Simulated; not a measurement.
**Tetragonal deformation path in CaC$_{2}$**

Method: DFT PBE, scalar-relativistic, plane waves, PAW. Cutoff 420 eV, Γ-centred 12×12×12 k-points, Gaussian smearing of 0.05 eV. No spin polarisation. Energies are free energies at this smearing, counted from the undisturbed cell; pressure is positive in compression.

The undisturbed cell (as given, not relaxed at this level; it stands at 1.0 GPa, and it needn't be the usual structure):

```
Ca C
1.0
    -1.93430    1.93430    3.20211
     1.93430   -1.93430    3.20211
     1.93430    1.93430   -3.20211
Ca C
1 2
Direct
  0.00000 0.00000 0.00000
  0.59789 0.59789 0.00000
  0.40211 0.40211 0.00000
```

At fixed volume and fractional coordinates, lengths along (0.000, 0.000, 1.000) are scaled against those across it; ρ is that ratio over its starting value.

| ρ | ΔE (meV/atom) | pressure (GPa) | gap on the mesh (eV) |
| --- | --- | --- | --- |
| 0.800 | 865.9 | 38.7 | 1.95 |
| 0.850 | 432.9 | 25.1 | 1.97 |
| 0.920 | 107.2 | 11.3 | 1.75 |
| 0.960 | 26.0 | 5.5 | 1.57 |
| 1.000 | 0.0 | 1.0 | 1.34 |
| 1.050 | 26.3 | -3.2 | 1.03 |
| 1.100 | ? | -6.0 | ? |
| 1.200 | 341.2 | -8.4 | 0.27 |
| 1.300 | ? | ? | 0.00 |

Where the gap reads zero the k-mesh, chosen for the insulator, is on the coarse side.

(1) Give the withheld values.

Results:

(1) ΔE (meV/atom) at ρ = 1.100: 100.5; gap on the mesh (eV) at ρ = 1.100: 0.75; ΔE (meV/atom) at ρ = 1.300: 649.3; pressure (GPa) at ρ = 1.300: -8.1.

Cost: 9 of the runs behind this (PBE single point; inputs of 3 atoms) needed 6.1 to 8.5 s of wall time each (median 6.8 s), on one thread (processor not recorded). Launch command: `dft run input.yaml --threads 1 --pin off --max-ram 1228MiB --backend cpu --events-out ev --progress --plain --runs-dir out`. The program was a development build.
